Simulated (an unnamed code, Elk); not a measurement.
## What spin–orbit coupling does to the bands of AgBr

```
CELL_PARAMETERS angstrom
0.00000 2.88605 2.88605
2.88605 0.00000 2.88605
2.88605 2.88605 0.00000
ATOMIC_POSITIONS crystal
Ag 0.50000 0.50000 0.50000
Br 0.00000 0.00000 0.00000
```

Atom numbers follow the list: Ag1, Br2.

The cell is COD entry 9011682, as deposited and not checked against the literature; nothing was relaxed.

All numbers are computed: DFT, PBE, all-electron APW+lo, Dirac cores, scalar-relativistic bands (Elk 11.2.3 with local patches); DFT, PBE, all-electron APW+lo, Dirac cores, scalar-relativistic bands with second-variational spin-orbit coupling (Elk 11.2.3 with local patches).

Numerical set-up: a Γ-centred 7×7×7 k mesh, Fermi–Dirac smearing of 0.0136 eV, R·Kmax = 8 on the mean sphere radius, lmax = 10, no spin polarisation; the unnamed code's LAPW agrees with Elk's plain run of this crystal within 0.15 eV in the gap (where the two part, Elk's levels and gaps are left out).

Levels between -6 and 4 eV, each run counted from its own valence-band top. Scalar levels are listed once for both spins; with the coupling every spinor state is counted. Levels near the edges of the range can cross them.

At Γ (0.000, 0.000, 0.000) the scalar-relativistic levels are -2.73 (×5), -1.88 (×3), 0.67. What are they with spin–orbit coupling?

-3.13 (×4), -2.60 (×6), -2.32 (×2), -1.78 (×4), 0.59 (×2).

At W (0.500, 0.250, 0.750) the scalar-relativistic levels are -4.10, -3.84 (×2), -2.33, -2.32, -2.23 (×2), -1.48, 3.75. What are they with spin–orbit coupling?

-4.22 (×2), -4.02 (×2), -3.84 (×2), -2.71 (×2), -2.44 (×2), -2.19 (×2), -2.12 (×2), -1.53 (×2), 3.67 (×2).

Without the coupling the gap is 0.67 eV, indirect from L (0.5, 0.5, 0.5) to Γ. And with it?

0.59 eV, indirect from L (0.5, 0.5, 0.5) to Γ.

Wall-clock times with 2 atoms in the input: unnamed code, 16 s on one thread of Arm Neoverse V1. Time covers all that its run computed. The hosts were shared, and the unnamed code was a development build.
